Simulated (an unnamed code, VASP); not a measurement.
This is a calculation of SiRu for the unnamed code.

File input.yaml:

```yaml
crystal:
  lattice:
    - [2.91612407, 0.0, 0.0]
    - [0.0, 2.91612407, 0.0]
    - [0.0, 0.0, 2.91612407]
  atoms:
    - { symbol: Ru, position: [0.0, 0.0, 0.0] }
    - { symbol: Si, position: [0.5, 0.5, 0.5] }
hamiltonian:
  xc: pbe
  pseudopotentials: { kind: paw }
kpoints:
  mp_grid: { grid: [7, 7, 7] }
scf:
  occupations: { method: fermi_dirac, width: 0.05 }
output:
  forces: true
  stress: true
  eigenvalues: true
relax:
  f_tol: 0.01
  max_steps: 40
  cell: { stress_tol: 0.05 }
```

Potentials or basis: unnamed-code PAW.

Command:

```console
$ dft run input.yaml --threads 2 --pin off --max-ram 5632MiB --backend cpu --events-out ev --progress --plain --runs-dir out
```

Set up the same calculation for VASP 6.6.1. Potentials there: VASP PAW PBE potentials, release 64 (Ru_pv, Si).

As run (the cutoff follows the program's own potentials):

INCAR

```
  ALGO = Fast
  EDIFF = 1E-7
  EDIFFG = -0.01
  ENCUT = 600
  GGA = PE
  IBRION = 2
  ISIF = 3
  ISMEAR = -1
  LASPH = True
  LCHARG = False
  LREAL = False
  LWAVE = False
  NELM = 60
  NSW = 60
  PREC = Accurate
  SIGMA = 0.05
```

KPOINTS

```
k-points
0
Gamma
  7 7 7
```

The input POSCAR:

```
SiRu
1.0
    2.9161240700      0.0000000000      0.0000000000
    0.0000000000      2.9161240700      0.0000000000
    0.0000000000      0.0000000000      2.9161240700
Ru Si
1 1
Direct
    0.0000000000      0.0000000000      0.0000000000
    0.5000000000      0.5000000000      0.5000000000
```

Potentials or basis: VASP PAW PBE potentials, release 64 (Ru_pv, Si).

Launch:

```sh
$ cat potpaw_PBE.64/Ru_pv/POTCAR potpaw_PBE.64/Si/POTCAR > POTCAR
$ mpirun -np 1 vasp_std > vasp.out
```

Both were run:

|  | VASP | unnamed code | unnamed code less VASP |
| --- | --- | --- | --- |
| gap on the k mesh at the Fermi level, each at its own relaxed structure (eV) | none | none | - |
| relaxed volume (Å³/atom) | 12.72 | 12.72 | 0.000 |
| relaxed cell length with the largest relative difference (Å) | 2.941 | 2.941 | 0.0000 |
| energy change over the relaxation (meV/atom) | -6 | -6 | -0.1 |

A gap of «none» marks a metal or a gap that the smearing closes. The two sets of potentials don't hold the same shells in valence.

Caveats: the plane-wave basis is chosen anew once the cell has moved, so the energies of steps on either side of that aren't comparable (unnamed code).

Time and hardware:

- unnamed code: 1.6 s of wall time on 2 threads of an Arm Neoverse V1, started by `dft run input.yaml --threads 2 --pin off --max-ram 5632MiB --backend cpu --events-out ev --progress --plain --runs-dir out`.

Each time is that of a single run on a host shared with other jobs, which can slow it. The unnamed code's time covers its whole relaxation, of 4 steps. The unnamed code was a development build. These times show the scale of the cost.
